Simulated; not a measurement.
# Spin-resolved density of states of NiHO2 (Cm)

The source of the geometry is a structure from the Materials Project; atoms and cell stay fixed.

Settings: LDA, 10×10×6 k mesh, Fermi–Dirac smearing of 0.05 eV. LAPW is all-electron LAPW. Site moments are integrated in spheres about the atoms. DFT+U (Dudarev's form): U = 4.0 eV on Ni d.

The run was typed so:

```yaml
crystal:
  lattice:
    - [2.675885, -1.426253, 0.0]
    - [2.675885, 1.426253, 0.0]
    - [-1.135468, 0.0, 4.404821]
  atoms:
    - { symbol: Ni, position: [0.997762, 0.997762, 0.002457], spin: 1.5 }
    - { symbol: H, position: [0.508207, 0.508207, 0.531842] }
    - { symbol: O, position: [0.598704, 0.598704, 0.774438] }
    - { symbol: O, position: [0.395327, 0.395327, 0.224513] }
magnetization:
  spin_polarized: true
kpoints:
  mp_grid: { grid: [10, 10, 6] }
scf:
  occupations: { method: fermi_dirac, width: 0.05 }
hamiltonian:
  xc: lda
  pseudopotentials: { kind: all_electron, lapw: { basis_error: 0.001 } }
  hubbard: { sites: [{ species: Ni, l: d, u_eff: 4 }] }
output:
  forces: true
  stress: true
  eigenvalues: true
  hubbard: { sites: [{ species: Ni, l: d }] }
  populations: true
  dos: { projected: true, de: 0.1, e_range: [-10, 8] }
```

Command: `dft run input.yaml --threads 2 --pin off --max-ram 6144MiB --backend cpu --events-out ev --progress --plain --runs-dir out`

Task: Give the density of states by spin, smoothed by a Gaussian of 0.15 eV.

Result: 
| E − E_F (eV) | majority (states/eV/cell) | minority (states/eV/cell) |
| --- | --- | --- |
| -7.00 | 0.10 | 0.17 |
| -6.75 | 0.39 | 0.10 |
| -6.50 | 1.10 | 0.23 |
| -6.25 | 1.59 | 0.44 |
| -6.00 | 1.49 | 0.82 |
| -5.75 | 1.99 | 1.09 |
| -5.50 | 1.36 | 0.95 |
| -5.25 | 1.22 | 1.08 |
| -5.00 | 1.77 | 1.52 |
| -4.75 | 1.48 | 1.76 |
| -4.50 | 1.76 | 1.37 |
| -4.25 | 1.67 | 1.64 |
| -4.00 | 2.07 | 1.60 |
| -3.75 | 2.02 | 2.01 |
| -3.50 | 1.50 | 1.99 |
| -3.25 | 1.67 | 2.11 |
| -3.00 | 1.65 | 1.68 |
| -2.75 | 1.32 | 1.91 |
| -2.50 | 1.55 | 1.97 |
| -2.25 | 1.59 | 1.73 |
| -2.00 | 1.26 | 1.90 |
| -1.75 | 0.96 | 1.96 |
| -1.50 | 0.67 | 1.23 |
| -1.25 | 0.57 | 0.75 |
| -1.00 | 0.93 | 0.19 |
| -0.75 | 1.18 | 0.01 |
| -0.50 | 0.84 | 0.00 |
| -0.25 | 0.26 | 0.00 |
| 0.00 | 0.14 | 0.00 |
| 0.25 | 0.83 | 0.00 |
| 0.50 | 1.57 | 0.01 |
| 0.75 | 0.91 | 0.14 |
| 1.00 | 0.49 | 0.79 |
| 1.25 | 0.11 | 1.75 |
| 1.50 | 0.00 | 2.08 |
| 1.75 | 0.00 | 2.38 |
| 2.00 | 0.00 | 0.81 |
| 2.25 | 0.00 | 0.04 |
| 2.50 | 0.00 | 0.00 |
| 2.75 | 0.00 | 0.00 |
| 3.00 | 0.00 | 0.00 |
| 3.25 | 0.00 | 0.00 |
| 3.50 | 0.00 | 0.00 |
| 3.75 | 0.00 | 0.00 |
| 4.00 | 0.00 | 0.00 |
| 4.25 | 0.00 | 0.00 |
| 4.50 | 0.00 | 0.00 |
Site moments (μB): Ni1 0.87, H2 0.00, O3 0.04, O4 0.04. Cell moment 1.00 μB.

Löwdin populations of d and f shells (filled inner shells left out):

```csv
shell,up,down
Ni1 3d,4.56,3.69
```

None of this fixes the real material's magnetic order: only patterns that fit the cell were computed, without spin fluctuations and on one mesh and smearing, with a functional that can overstate moments.

Cost: the run behind this (4 atoms in its input) took 4.7 min of wall time on 2 threads of Arm Neoverse V2, with a peak memory of 1.5 GiB. The host was shared with other jobs. The program was a development build.
